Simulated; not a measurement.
BW under changes of volume

One of the cells (10.376 Å³/atom); the others are scaled copies at fixed shape and fractional positions:

```
W B
1.0
     1.58091   -4.24112    0.00000
     1.58091    4.24112    0.00000
     0.00000    0.00000    3.09513
W B
2 2
Direct
  0.14461 0.85539 0.25000
  0.85539 0.14461 0.75000
  0.43898 0.56102 0.25000
  0.56102 0.43898 0.75000
```

The cell comes from a database or a generator and needn't be the stable form of this composition.

```yaml
Program: an electronic-structure code
Functional: r2SCAN
Potentials_or_basis: built-in PAW
Cutoff: "500 eV (not typed: the program's choice for these potentials)"
k_mesh: 9 × 9 × 9
Occupations: fermi-dirac, width 0.05 eV
Spin: no spin polarisation
```

| volume (Å³/atom) | energy over the lowest point (meV/atom) | pressure (GPa) | largest force (eV/Å) |
| --- | --- | --- | --- |
| 9.754 | ? | ? | ? |
| 9.961 | 16.91 | 14.8 | 0.119 |
| 10.169 | 3.33 | 6.4 | 0.055 |
| 10.376 | 0.00 | -1.1 | 0.025 |
| 10.584 | 5.92 | -7.9 | 0.060 |
| 10.791 | 20.18 | -14.0 | 0.112 |
| 10.999 | 41.96 | -19.5 | 0.161 |

What does the run at 9.754 Å³/atom give?

Energy over the lowest point 41.85 meV/atom; pressure 24.0 GPa; largest force 0.187 eV/Å.

Worked out: A Birch-Murnaghan fit of order 3 (a polynomial in V^(-2/3)) to the other rows has its minimum at 10.34 Å³/atom with B0 = V·E''(V) = 361 GPa and B' = 4.2 at fixed shape and positions, which overstates the stiffness. It gives 41.80 meV/atom at 9.754 Å³/atom, against the run's 41.85, and -dE/dV = 24.0 GPa, against 24.0.

Energies are extrapolated to zero smearing.

Caveats: the PAW data sets come from PBE, with cores solved anew for the run's functional, which leaves a small shift of forces and pressure.

Timing: 7 timed runs behind this (r2SCAN single point; inputs of 4 atoms) needed 11 to 16 s of wall time each (median 12 s), on one thread of Intel Xeon at 2.3 GHz. Launch command: `dft run input.yaml --threads 1 --pin off --max-ram 3584MiB --backend cpu --events-out ev --progress --plain --runs-dir out`. The hosts were shared, so the times are rough. The program was a development build.
